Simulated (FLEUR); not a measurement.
# Cu3Pt (Pm-3m) in FLEUR: further runs, part 2 of 2

FLEUR MaX-R8.1 (later development tree).

### 5 Equation of state, r2SCAN, 12.77 Å³/atom

Changes to inp.xml since step 4:

```diff
@@ -27,3 +27,3 @@
       <xi:include xmlns:xi="http://www.w3.org/2001/XInclude" href="sym.xml"> </xi:include>
-      <bulkLattice scale="0.9864848297">
+      <bulkLattice scale="1.0000000000">
          <bravaisMatrix>
```

Run with:

```bash
$ inpgen -f crystal.txt -profile fastHighL
$ # inp.xml edited to the form shown
$ fleur_MPI
```

Wall time 2.5 min (1 thread of Arm Neoverse V1, shared host); peak memory 0.1 GiB.

It converged, with:

* Free energy: -637035.3414 eV
* Band gap on the k mesh: none (metal or under the smearing width)
* Valence electrons inside the program's atomic spheres: Pt 16.66; Cu 17.23 (radii Pt 2.51, Cu 1.94 bohr)

Caveat: the meta-GGA is that of a development version, with a GGA for the radial functions and cores and without core tails.

### 6 Equation of state, r2SCAN, 13.28 Å³/atom (volume scaled by 1.04)

Changes to inp.xml since step 5:

```diff
@@ -27,3 +27,3 @@
       <xi:include xmlns:xi="http://www.w3.org/2001/XInclude" href="sym.xml"> </xi:include>
-      <bulkLattice scale="1.0000000000">
+      <bulkLattice scale="1.0131594038">
          <bravaisMatrix>
```

Potentials or basis: all-electron, FLAPW.

Run with:

```bash
$ inpgen -f crystal.txt -profile fastHighL
$ # inp.xml edited to the form shown
$ fleur_MPI
```

It took 2.7 min on 1 thread of Arm Neoverse V1, shared host; peak memory 0.1 GiB.

The run converged. Its results:

* Free energy: -637035.2563 eV
* Band gap on the k mesh: none (metal or under the smearing width)
* Valence electrons inside the program's atomic spheres: Pt 16.60; Cu 17.21 (radii Pt 2.51, Cu 1.94 bohr)

Caveat: the meta-GGA is that of a development version, with a GGA for the radial functions and cores and without core tails.

### 7 Equation of state, r2SCAN, 13.53 Å³/atom (volume scaled by 1.06)

Changes to inp.xml since step 6:

```diff
@@ -27,3 +27,3 @@
       <xi:include xmlns:xi="http://www.w3.org/2001/XInclude" href="sym.xml"> </xi:include>
-      <bulkLattice scale="1.0131594038">
+      <bulkLattice scale="1.0196128224">
          <bravaisMatrix>
```

Run with:

```bash
$ inpgen -f crystal.txt -profile fastHighL
$ # inp.xml edited to the form shown
$ fleur_MPI
```

It took 2.9 min on 1 thread of Arm Neoverse V1, shared host; peak memory 0.1 GiB.

It converged, with:

```
Free energy                                           : -637035.1870 eV
Band gap on the k mesh                                : none (metal or under the smearing width)
Valence electrons inside the program's atomic spheres : Pt 16.58; Cu 17.20 (radii Pt 2.51, Cu 1.94 bohr)
```

Caveat: the meta-GGA is that of a development version, with a GGA for the radial functions and cores and without core tails.

### 8 Equation of state, r2SCAN

Potentials or basis: all-electron, FLAPW.

This step only gathers the single runs of the series.

Results:

* Equilibrium volume: 12.52 Å³/atom
* Bulk modulus: 189 GPa

Energy against volume, from the lowest point:
| volume (Å³/atom) | energy (meV/atom) |
| --- | --- |
| 12.000 | 11.06 |
| 12.256 | 0.64 |
| 12.766 | 0.00 |
| 13.277 | 21.28 |
| 13.532 | 38.61 |

Caveat: the meta-GGA is that of a development version, with a GGA for the radial functions and cores and without core tails. The run has no spin-orbit coupling, so splittings on Pt are missing.
